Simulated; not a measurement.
## Band alignment of van der Waals layers

Plane-wave DFT, PBE (D3 dispersion in the geometry where needed), scalar-relativistic PAW potentials, cutoff 420 eV, no spin-orbit coupling; no spin polarisation. Each layer was relaxed alone in vacuum; layers built from a prototype may never have been made or may have a lower form. Levels count down from the vacuum level.

| layer | valence top (eV) | conduction bottom (eV) |
| --- | --- | --- |
| As (P-3m1 as a slab) | 5.26 | 3.71 |
| GaSe (P-6m2 as a slab) | 5.83 | 3.78 |
| WO₂ (P-6m2 as a slab, built from a prototype) | 6.35 | 4.90 |
| ZrS₂ (P-3m1 as a slab) | 6.40 | 5.30 |

Line the vacuum levels up. What type is each pair, where do electrons and holes collect, and what gap is left across the pair?

```tsv
pair	type	electrons	holes	highest valence top to lowest conduction bottom (eV)
As / GaSe	II (staggered), close call	GaSe	As	1.48
As / WO₂	II (staggered)	WO₂	As	0.36
As / ZrS₂	III (broken), close call	ZrS₂	As	-0.04
GaSe / WO₂	II (staggered)	WO₂	GaSe	0.93
GaSe / ZrS₂	II (staggered)	ZrS₂	GaSe	0.53
WO₂ / ZrS₂	II (staggered), close call	ZrS₂	WO₂	1.05
```

Electrons fall to the conduction band that lies deepest under vacuum, holes rise to the shallowest valence band. Type II parts the carriers (detectors, tunnel transistors once the gap left is small), type I gathers them (emitters), and in type III charge moves over until a dipole builds up, so the rule fails there. It holds best for weak coupling; no stack was computed, and quasiparticle corrections widen the gap of a free layer by about 1 eV or more. That can turn type III into II. A close call has an offset or a gap across the pair under 0.1 eV in size, or puts a carrier in the layer whose edges move out most (as a rule the one with the wider gap) by a margin that the corrections can undo; such pairs can change type.

Spin-orbit coupling, left out, can lift the valence top by a tenth of an eV or more in selenides, tellurides and layers of other heavy elements.

Cost: about 4.8 core-minutes for the runs cited.